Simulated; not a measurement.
# Si: O on a Si site, part 2 of 2

Aim: make an O on a Si site in a supercell of 16 atoms of Si, relax it, in the charges 0, -1, and find its formation energy, moment and surroundings.

DFT PBE, scalar-relativistic, plane waves, PAW. The steps go on from the part before.

### 6 The output, continued: O on a Si site (a), charge -1, atoms relaxed at the host's cell

The COD entry's cell or inner coordinates are ideal or old and differ from later refinements, so a difference from it is no clean test against experiment.

The log, continued:

```text
SCF iter   4: F=—  HF=-10096.195059 eV  |F-HF|=—  |Δ(HF+E_count)|=   1.80e-5  Δρ=5.53e-5 (↑4.81e-5 ↓5.53e-5)  dr2=2.83e-5  dr2_m=1.08e-6  M=0.000 μB ∫|m|=0.001 μB  β_m=0.70  ethr=3.70e-7  ⟨swp⟩=2.0  Hψ=1116  notcnv=0  defer=138
iter 5 did not close the SCF: its close was put off for a magnetic moment that had not settled (scf_convergence_deferred on its scf_iter line)
SCF iter   5: F=-10096.195066 eV  HF=-10096.195065 eV  |F-HF|=5.88e-7  |Δ(HF+E_count)|=   6.22e-6  Δρ=1.42e-5 (↑1.42e-5 ↓1.26e-5)  dr2=2.32e-6  dr2_m=7.88e-9  M=0.000 μB ∫|m|=0.000 μB  β_m=0.83  ethr=9.13e-9  ⟨swp⟩=20.1  Hψ=7143  notcnv=0
SCF iter   6: F=-10096.195067 eV  HF=-10096.195066 eV  |F-HF|=1.79e-7  |Δ(HF+E_count)|=   9.23e-7  Δρ=4.07e-6 (↑3.70e-6 ↓4.07e-6)  dr2=2.45e-7  dr2_m=1.88e-9  M=0.000 μB ∫|m|=0.000 μB  ethr=3.47e-9  ⟨swp⟩=7.9  Hψ=5270  notcnv=0
the starting moments were not kept: the SCF closed with an absolute magnetisation of 3.4e-5 μB, where they sum to 1 μB in size (5 sites). That is at most 0.1 of that sum. Measured as dr2_m measures the in/out step, that magnetisation stands 6.1e-11 eV from none, at or under the dr2_threshold of 6.1e-6 eV: it is no larger than a step whose dr2_m would equal this threshold.
SCF 4 converged in 6 iterations: F = -10096.195067 eV  dr2 = 2.45e-7
relax step   4: F+E_penalty+E_count = -10096.19506659 eV  Δ(F+E_penalty+E_count) = -5.009e-3 eV  max|allowed force component| = 5.798e-2 eV/Å  Δτ_max = 0.0431 Å  (6 SCF iters, dr2 threshold 6.12e-6 eV, accepted)
SCF iter   1: F=—  HF=-10096.196671 eV  |F-HF|=—  |Δ(HF+E_count)|=         —  Δρ=8.97e-4 (↑8.97e-4 ↓8.37e-4)  dr2=6.78e-3  dr2_m=3.98e-5  M=-0.000 μB ∫|m|=0.004 μB  β_m=0.30  ethr=2.44e-4  ⟨swp⟩=3.3  Hψ=2270  notcnv=0  defer=138
preconditioner: auto → Resta (q_TF=auto, 2.095 Å⁻¹)  ε∞=5.4  [insulator: Δε(μ)=0.036 eV  Ē_g=7.918 eV  σ=0.010 eV  W_gap=0.99  n_scr=58 (ndim 8)  ℏωp=16.5 eV  f_vac=0.002  D(μ)=1.02/eV (n_scr^D=0)  ε∞_Penn≈5.4]
spin=Collinear: Resta preconditioning applied to the charge; magnetization (m = ρ↑ − ρ↓) channel mixes plain (no charge-response kernel on spin).
SCF iter   2: F=—  HF=-10096.196257 eV  |F-HF|=—  |Δ(HF+E_count)|=   4.14e-4  Δρ=6.50e-4 (↑6.50e-4 ↓6.13e-4)  dr2=3.47e-3  dr2_m=2.11e-5  M=-0.000 μB ∫|m|=0.003 μB  β_m=0.65  ethr=1.01e-5  ⟨swp⟩=1.6  Hψ=978  notcnv=0  defer=138
SCF iter   3: F=—  HF=-10096.195976 eV  |F-HF|=—  |Δ(HF+E_count)|=   2.81e-4  Δρ=8.61e-5 (↑8.28e-5 ↓8.61e-5)  dr2=7.57e-5  dr2_m=2.13e-7  M=-0.000 μB ∫|m|=0.001 μB  β_m=0.65  ethr=5.19e-6  ⟨swp⟩=2.7  Hψ=1156  notcnv=0  defer=138
SCF iter   4: F=—  HF=-10096.195933 eV  |F-HF|=—  |Δ(HF+E_count)|=   4.31e-5  Δρ=3.96e-5 (↑3.96e-5 ↓3.96e-5)  dr2=1.65e-5  dr2_m=2.50e-8  M=-0.000 μB ∫|m|=0.000 μB  β_m=0.60  ethr=1.13e-7  ⟨swp⟩=2.0  Hψ=1196  notcnv=0  defer=138
SCF iter   5: F=—  HF=-10096.195931 eV  |F-HF|=—  |Δ(HF+E_count)|=   1.69e-6  Δρ=9.47e-6 (↑9.47e-6 ↓9.43e-6)  dr2=1.10e-6  dr2_m=4.91e-9  M=-0.000 μB ∫|m|=0.000 μB  β_m=0.80  ethr=2.46e-8  ⟨swp⟩=2.0  Hψ=1130  notcnv=0  defer=138
iter 6 did not close the SCF: its close was put off for a magnetic moment that had not settled (scf_convergence_deferred on its scf_iter line)
SCF iter   6: F=-10096.195932 eV  HF=-10096.195932 eV  |F-HF|=4.70e-8  |Δ(HF+E_count)|=   5.80e-7  Δρ=2.04e-6 (↑2.04e-6 ↓2.00e-6)  dr2=8.76e-8  dr2_m=2.42e-10  M=-0.000 μB ∫|m|=0.000 μB  β_m=0.90  ethr=1.49e-10  ⟨swp⟩=17.0  Hψ=6543  notcnv=0
SCF iter   7: F=-10096.195932 eV  HF=-10096.195932 eV  |F-HF|=2.68e-9  |Δ(HF+E_count)|=   6.37e-8  Δρ=4.58e-7 (↑4.58e-7 ↓4.39e-7)  dr2=6.48e-9  dr2_m=6.09e-12  M=-0.000 μB ∫|m|=0.000 μB  ethr=1.31e-10  ⟨swp⟩=6.1  Hψ=4508  notcnv=0
the starting moments were not kept: the SCF closed with an absolute magnetisation of 6.6e-6 μB, where they sum to 1 μB in size (5 sites). That is at most 0.1 of that sum. Measured as dr2_m measures the in/out step, that magnetisation stands 1.0e-12 eV from none, at or under the dr2_threshold of 1.0e-7 eV: it is no larger than a step whose dr2_m would equal this threshold.
SCF 5 converged in 7 iterations: F = -10096.195932 eV  dr2 = 6.48e-9
relax step   5: F+E_penalty+E_count = -10096.19593182 eV  Δ(F+E_penalty+E_count) = -8.652e-4 eV  max|allowed force component| = 5.374e-2 eV/Å  Δτ_max = 0.0404 Å  (7 SCF iters, accepted)
SCF iter   1: F=—  HF=-10096.197193 eV  |F-HF|=—  |Δ(HF+E_count)|=         —  Δρ=3.10e-4 (↑3.10e-4 ↓3.10e-4)  dr2=9.40e-4  dr2_m=1.53e-6  M=0.000 μB ∫|m|=0.002 μB  β_m=0.30  ethr=1.66e-5  ⟨swp⟩=3.5  Hψ=1862  notcnv=0  defer=138
preconditioner: auto → Resta (q_TF=auto, 2.095 Å⁻¹)  ε∞=5.4  [insulator: Δε(μ)=0.036 eV  Ē_g=7.917 eV  σ=0.010 eV  W_gap=0.99  n_scr=58 (ndim 8)  ℏωp=16.5 eV  f_vac=0.002  D(μ)=1.09/eV (n_scr^D=0)  ε∞_Penn≈5.4]
spin=Collinear: Resta preconditioning applied to the charge; magnetization (m = ρ↑ − ρ↓) channel mixes plain (no charge-response kernel on spin).
SCF iter   2: F=—  HF=-10096.197150 eV  |F-HF|=—  |Δ(HF+E_count)|=   4.35e-5  Δρ=2.29e-4 (↑2.29e-4 ↓2.29e-4)  dr2=4.90e-4  dr2_m=8.65e-7  M=0.000 μB ∫|m|=0.001 μB  β_m=0.65  ethr=1.40e-6  ⟨swp⟩=1.0  Hψ=928  notcnv=0  defer=138
SCF iter   3: F=—  HF=-10096.197111 eV  |F-HF|=—  |Δ(HF+E_count)|=   3.93e-5  Δρ=1.88e-5 (↑1.88e-5 ↓1.84e-5)  dr2=4.21e-6  dr2_m=1.27e-8  M=0.000 μB ∫|m|=0.000 μB  β_m=0.73  ethr=7.32e-7  ⟨swp⟩=2.4  Hψ=1065  notcnv=0  defer=138
SCF iter   4: F=—  HF=-10096.197078 eV  |F-HF|=—  |Δ(HF+E_count)|=   3.30e-5  Δρ=4.93e-6 (↑4.93e-6 ↓4.82e-6)  dr2=3.89e-7  dr2_m=1.75e-9  M=0.000 μB ∫|m|=0.000 μB  β_m=0.85  ethr=6.29e-9  ⟨swp⟩=2.2  Hψ=1168  notcnv=0  defer=138
SCF iter   5: F=—  HF=-10096.197078 eV  |F-HF|=—  |Δ(HF+E_count)|=   1.58e-7  Δρ=3.55e-6 (↑3.55e-6 ↓3.54e-6)  dr2=1.35e-7  dr2_m=1.23e-10  M=0.000 μB ∫|m|=0.000 μB  β_m=0.78  ethr=1.49e-10  ⟨swp⟩=17.7  Hψ=6070  notcnv=0
SCF iter   6: F=-10096.197078 eV  HF=-10096.197078 eV  |F-HF|=1.72e-8  |Δ(HF+E_count)|=   5.37e-9  Δρ=1.53e-6 (↑1.50e-6 ↓1.53e-6)  dr2=2.99e-8  dr2_m=2.43e-11  M=0.000 μB ∫|m|=0.000 μB  ethr=1.49e-10  ⟨swp⟩=8.2  Hψ=4506  notcnv=0
the starting moments were not kept: the SCF closed with an absolute magnetisation of 1.4e-5 μB, where they sum to 1 μB in size (5 sites). That is at most 0.1 of that sum. Measured as dr2_m measures the in/out step, that magnetisation stands 6.3e-12 eV from none, at or under the dr2_threshold of 1.0e-7 eV: it is no larger than a step whose dr2_m would equal this threshold.
SCF 6 converged in 6 iterations: F = -10096.197078 eV  dr2 = 2.99e-8
relax step   6: F+E_penalty+E_count = -10096.19707775 eV  Δ(F+E_penalty+E_count) = -1.146e-3 eV  max|allowed force component| = 4.949e-3 eV/Å  Δτ_max = 0.0154 Å  (6 SCF iters, accepted)
SCF converged after 6 iterations
Magnetization: 0.0000 μB (33.5000 up, 33.5000 down)
Absolute magnetization: 0.0000 μB (∫|ρ↑−ρ↓|, with the PAW one-centre terms)
Spin contamination: 0.0000 ħ² per cell (⟨S²⟩ above its minimum at these occupations)
Per-site moments (μB) at R_I (Å): [(1.3031720584365029e-7, 0.7117466479296616), (9.238219791619106e-7, 0.9672770675897323), (1.3154730490325057e-7, 0.9646460073359348), (1.3575409764722083e-7, 0.9646533660427733), (1.3351177116749952e-7, 0.9646575602386916), (1.3080543546823608e-7, 0.9646600560242635), (2.0507235574151569e-7, 0.9774477800826794), (6.424359368981847e-9, 0.9794341283422067), (-5.041774283276984e-7, 0.9646533660427733), (-5.162801808275875e-7, 0.9646460073359348), (-1.101177103857906e-7, 0.9672770675897323), (-8.497906773309563e-8, 0.7117466479296616), (-1.3480651368696326e-7, 0.96728340389448), (-7.875717421751129e-8, 0.7117714841212878), (-9.02585742959549e-8, 0.9737045786241504), (-9.033454220637e-8, 0.9737172767847185)]
Free energy (F): -10096.197078 eV
Harris-Foulkes:  -10096.197078 eV  (|F-HF|=1.72e-8)
Internal energy: -10096.197032 eV  (E = F + TS)
E sigma→0 (E₀):  -10096.197055 eV
Entropy (-TS):   -0.000046 eV (-0.003 meV/atom)
Fermi energy:    6.333766 eV
--- Per-component energies (eV) ---
  E_band       = 16.351800
  E_kinetic    = 790.877483
  E_local      = -1060.329600  (includes V_loc(G=0)·N_el)
  E_nonlocal   = 437.728567
  E_hartree    = 362.425811
  E_xc         = -908.182561
  E_vxc        = -803.746629  (∫ρ·V_xc dr)
  E_paw        = -7849.943102  (= ΣΔE_a)
  E_vpaw       = -73.028213  (= ΣTr[D̂ρ^β])
  E_aug_tail   = 0.002534  (compensation charges beyond the density's cutoff)
  E_ewald      = -1868.776164
  E_smearing   = -0.000046  (= −TS)
  E_closure    = -0.000000  (closes the sum)
  E_deformation_potential = -11.836073  (in the stress; not in F)
  Σ components = -10096.197078   (vs F -10096.197078, Δ=0.00e0)
--- Forces (eV/Å), atoms counted from 1 ---
  atom   1  O     -0.00064734     0.00065443     0.00052457
  atom   2  Si     0.00002996     0.00002024    -0.00494677
  atom   3  Si     0.00158418     0.00079489    -0.00086818
  atom   4  Si    -0.00054159    -0.00187339    -0.00081422
  atom   5  Si     0.00055228     0.00143028    -0.00052844
  atom   6  Si    -0.00154862    -0.00032224    -0.00055725
  atom   7  Si    -0.00009725     0.00013786     0.00227420
  atom   8  Si    -0.00016739    -0.00024414    -0.00069366
  atom   9  Si    -0.00446021    -0.00467148    -0.00083682
  atom  10  Si     0.00442231     0.00401708    -0.00088074
  atom  11  Si    -0.00098678     0.00128884     0.00116203
  atom  12  Si    -0.00209428     0.00222468     0.00298136
  atom  13  Si     0.00114642    -0.00103091     0.00098220
  atom  14  Si     0.00248418    -0.00245983     0.00261340
  atom  15  Si    -0.00067459    -0.00073534    -0.00009381
  atom  16  Si     0.00099826     0.00076603    -0.00027877
  max |Σ_I F_I| component: 3.91e-5 eV/Å
--- Charged-cell corrections in eV (Makov–Payne, q = -1.000 e, ε = 12.981) ---
  F (periodic)     = -10096.197078  (uncorrected; the corrections below are reported, never added to it)
  E_corr1          = +0.232455  (monopole, q²α_M/2εL)
  F Makov-Payne    = -10095.964623  (F + E_corr1; no measured alignment; for a localised charge, not one spread in a band: unchecked)
  no potential alignment in this run, which stands beside a crystal: run the host's input off dft write-host-input, and read the two finished runs by dft place-levels (neither reads a slab, a wire or a sheet, whose cell leaves a vacuum)
--- Band table (eV; the first three rows and the last of 16) ---
  k-point 0 ↑: bands = ["-14.2682", "-6.1145", "-4.3575", "-4.1182", "-3.8344", "-3.5165", "-3.0250", "-2.3910", "-2.1273", "-2.0244", "-1.8938", "-1.6301", "-1.6024", "-0.9229", "-0.6373", "0.4827", "1.3359", "1.5054", "2.9132", "2.9727", "2.9866", "3.0559", "3.1532", "3.5009", "3.6685", "4.1535", "4.2970", "4.5298", "4.5553", "5.0425", "5.0682", "5.2776", "5.3234", "5.9583", "6.3153", "6.4629", "6.4920", "6.7370", "6.8977", "7.2753", "7.2761", "7.4665", "7.5572", "8.2135", "8.2846", "8.3860", "8.8023", "8.9952", "9.0806", "9.1890"]
  k-point 1 ↑: bands = ["-14.2678", "-5.5703", "-5.3273", "-3.9205", "-3.8580", "-3.6399", "-3.4898", "-3.1405", "-2.4986", "-1.6219", "-0.8946", "-0.8228", "-0.7764", "0.3316", "0.3499", "0.9176", "1.2045", "1.3251", "1.4668", "1.9240", "1.9785", "2.0792", "2.6937", "2.9114", "3.3357", "3.5643", "3.6446", "3.9333", "4.2758", "4.3864", "4.5134", "5.0265", "5.1579", "6.8393", "6.9450", "7.0520", "7.1048", "7.3469", "7.4684", "7.8045", "7.8458", "8.5666", "8.7312", "9.2670", "9.3049", "9.4240", "9.8953", "10.0023", "10.2008", "10.2486"]
  k-point 2 ↑: bands = ["-14.2680", "-5.6386", "-5.0712", "-4.2113", "-3.9328", "-3.5996", "-3.5793", "-3.1588", "-2.1320", "-1.6776", "-1.0929", "-0.7196", "-0.6353", "-0.3377", "0.6794", "1.0089", "1.2505", "1.7208", "1.8850", "1.9459", "1.9628", "2.1642", "2.4138", "2.7457", "3.2917", "3.5071", "3.7260", "3.7973", "4.1228", "4.3233", "4.6088", "4.8282", "5.0011", "6.0644", "7.0061", "7.1169", "7.1254", "7.3185", "7.5634", "7.8299", "8.1058", "8.7198", "8.8393", "8.9268", "9.8670", "9.9614", "9.9822", "10.1070", "10.2636", "10.3979"]
  k-point 7 ↓: bands = ["-14.2680", "-5.6385", "-5.0713", "-4.2112", "-3.9328", "-3.5995", "-3.5793", "-3.1589", "-2.1320", "-1.6776", "-1.0929", "-0.7196", "-0.6353", "-0.3378", "0.6794", "1.0089", "1.2504", "1.7208", "1.8850", "1.9459", "1.9627", "2.1642", "2.4137", "2.7457", "3.2917", "3.5071", "3.7258", "3.7973", "4.1228", "4.3232", "4.6087", "4.8282", "5.0011", "6.0645", "7.0062", "7.1170", "7.1254", "7.3187", "7.5633", "7.8299", "8.1059", "8.7198", "8.8391", "8.9269", "9.8669", "9.9615", "9.9823", "10.1069", "10.2634", "10.3978"]
--- Relaxed structure (6 steps of the walk, 6 accepted, 0 SCFs on fresh bases) ---
  F+E_penalty+E_count = -10096.19707775 eV   max|allowed force component| = 4.949e-3 eV/Å
  atoms:
    - { symbol: O, position: [0.07374820201960523, 0.17496958730713097, 0.07407294335772883] }
    - { symbol: Si, position: [0.10437802785078262, 0.6443731016456348, 0.10465975826424931] }
    - { symbol: Si, position: [0.6386614694064003, 0.13274699621423197, 0.11381742335013845] }
    - { symbol: Si, position: [0.6386729320370271, 0.6125317621592407, 0.11382226013810637] }
    - { symbol: Si, position: [0.11354651178014402, 0.1327524365217569, 0.6389489215938933] }
    - { symbol: Si, position: [0.11354653814083387, 0.6125156785217866, 0.6389618887413624] }
    - { symbol: Si, position: [0.6120453773989553, 0.13668556129016685, 0.6123425132888808] }
    - { symbol: Si, position: [0.6186419611826292, 0.6301072228248781, 0.618923040365683] }
    - { symbol: Si, position: [0.2879330380559599, 0.6175864237451177, 0.288214411363182] }
    - { symbol: Si, position: [0.2879405320459415, 0.30406493408568736, 0.28821675708807704] }
    - { symbol: Si, position: [0.73343658429006, 0.7605937371157788, 0.24314543553688128] }
    - { symbol: Si, position: [0.8059551464894531, 0.23875086764631137, 0.21429784821940057] }
    - { symbol: Si, position: [0.24286061298988965, 0.7605991369620737, 0.7337157020342786] }
    - { symbol: Si, position: [0.21400081070551158, 0.23874232673651785, 0.8062758033810808] }
    - { symbol: Si, position: [0.7409182774031237, 0.7615945651307962, 0.7411938220515325] }
    - { symbol: Si, position: [0.7409146769036825, 0.25406772699288993, 0.7411832068255255] }
--- Löwdin populations: 16 sites ---
  site symbol       q [e]    m [muB]
     0      O      6.7508     0.0000
     1     Si      4.0085     0.0000
     2     Si      4.0406     0.0000
     3     Si      4.0406     0.0000
     4     Si      4.0406     0.0000
     5     Si      4.0406     0.0000
     6     Si      4.0988     0.0000
     7     Si      4.0292     0.0000
     8     Si      4.0414    -0.0000
     9     Si      4.0414    -0.0000
    10     Si      3.9861    -0.0000
    11     Si      3.5402    -0.0000
    12     Si      3.9861    -0.0000
    13     Si      3.5403    -0.0000
    14     Si      4.0020    -0.0000
    15     Si      4.0021    -0.0000
  spilling = 0.012099 (of n_electrons = 67.000000)
```

It took 74 s on 2 threads of Arm Neoverse V1, shared host; peak memory 0.76 GiB.

Relaxation path:

```
step  energy from step 1 (eV/cell)  largest force component (eV/Å)
   1                        0.0000                          0.4776
   2                       -0.0566                          0.2122
   3                       -0.0607                          0.1760
   4                       -0.0657                          0.0580
   5                       -0.0665                          0.0537
   6                       -0.0677                          0.0049
```

Step 1 is the start.

The largest move, 0.09 Å, is shared by several atoms, Si14 among them.

The maps below use the cell's axes, with the origin moved to put the defect at the centre.

Density in a lattice plane of the grid's cell (edges 7.74 and 7.74 Å, at 0.508 of the third edge), which holds O.

Values in e/Å³, 12 rows by 12 columns:
```
0.25 0.45 0.37 0.13 0.05 0.05 0.16 0.42 0.50 0.23 0.08 0.09
0.09 0.26 0.43 0.26 0.07 0.02 0.04 0.16 0.39 0.36 0.18 0.08
0.13 0.20 0.40 0.40 0.21 0.05 0.02 0.05 0.19 0.33 0.36 0.23
0.37 0.37 0.48 0.22 0.34 0.32 0.13 0.04 0.06 0.19 0.39 0.50
0.34 0.36 0.56 0.44 0.43 1.68 2.58 0.33 0.04 0.05 0.16 0.42
0.34 0.20 0.40 0.26 0.19 1.10 6.78 2.57 0.13 0.02 0.04 0.16
0.23 0.53 0.44 0.17 0.07 0.15 1.10 1.67 0.32 0.05 0.02 0.05
0.13 0.39 0.51 0.24 0.08 0.07 0.19 0.42 0.34 0.21 0.07 0.05
0.16 0.34 0.34 0.38 0.24 0.18 0.26 0.44 0.22 0.40 0.26 0.13
0.34 0.47 0.43 0.34 0.51 0.44 0.40 0.56 0.48 0.40 0.43 0.37
0.22 0.48 0.47 0.34 0.39 0.53 0.20 0.36 0.37 0.20 0.26 0.45
0.30 0.22 0.34 0.16 0.13 0.22 0.34 0.34 0.37 0.13 0.09 0.25
```
Columns run along the first of these edges and rows up along the second, over one cell in 12 and 12 even steps from the bottom left corner. Atoms in the plane (fractional): O at (0.51, 0.51).

ELF in the same plane.

Ten even steps from '0' (0.02) to '9' (0.96):
```
877765311135678997410157
789997520002479999741014
258999852000257999753211
125899985100025788665421
224678876200002567667764
557774334321000246789987
668998323555530014689998
536999734788885101368998
423799853686688510025677
533368852477358730001356
777766531147778741000025
689997420013688742100013
479998620001245544442001
367888642113453224786311
567544666546888534898643
689842489876899975899875
689985589996589997789986
359998679996237987568996
335898767897322575324786
533466544677535665211477
```
Columns run along the first of these edges and rows up along the second, over one cell in 24 and 20 even steps from the bottom left corner. Atoms in the plane (fractional): O at (0.51, 0.51).

Both are smooth fields of the valence electrons: close to the nuclei they are not physical.

Outside the cores ELF peaks at 0.96 on the Si–Si line, 1.2 Å from Si; 0.93 between the atoms, 1.2 Å from Si; 0.87 beside O, off the lines to its neighbours, 0.6 Å from O.

### 7 Formation energy and levels

| charge | E(defect cell) - E(host) (eV) | image and alignment correction (eV) | over the neutral state, Fermi level at the valence top (eV) | formation energy (eV) | moment over the host's (μB) | largest move (Å) | neighbours |
| --- | --- | --- | --- | --- | --- | --- | --- |
| 0 | 69.126 | 0.000 | 0.000 | -1.71 | 0.00 | 0.85 | 2 Si at 1.72 Å |
| -1 | 75.287 | 0.626 | 0.780 | -0.93 | 0.00 | 0.85 | 2 Si at 1.73 Å |

Atoms are taken from and returned to the elements' standard states: Si -635.809 eV, O -564.968 eV an atom at this level. Charged cells are corrected for image charges with the static dielectric tensor and aligned with the host's potential at far atoms (dft place-levels); the valence top of the host lies at 6.006 eV on the runs' scale, and no band-filling term is added.

```csv
Fermi level (eV),charge 0,charge -1
0.00,-1.71,-0.93
0.15,-1.71,-1.09
0.30,-1.71,-1.24
0.46,-1.71,-1.39
0.61,-1.71,-1.54
```

### 8 What came out

This closing draws on all 2 parts.

| quantity | value |
| --- | --- |
| formation energy, neutral | -1.71 eV |
| nearest atoms after relaxation, one image of each, neutral | 2 Si at 1.72 Å |
| level (0/-1) above the valence top | 0.78 eV (outside the gap) |

In words: The formation energy is negative (-1.71 eV) against the pure elements; that shows a strong bond to the host, and competing compounds set the real limit. Spin polarisation was off in the neutral run, so a moment could not show there. Among the charges computed the stable one is 0 at the valence top and stays so across the gap of 0.61 eV. In charge -1 the extra carrier would gain by moving to a band edge of the host at this level and cell size; a small cell and a semilocal functional both favour that, so a real bound level isn't ruled out. Levels are placed in the host's Kohn-Sham gap, which is usually too small at this level and squeezes them. With 16 host sites the defect feels its images, so energies are good to tenths of an eV at best. Other minima may exist. Some runs ended without the moments they were started with.
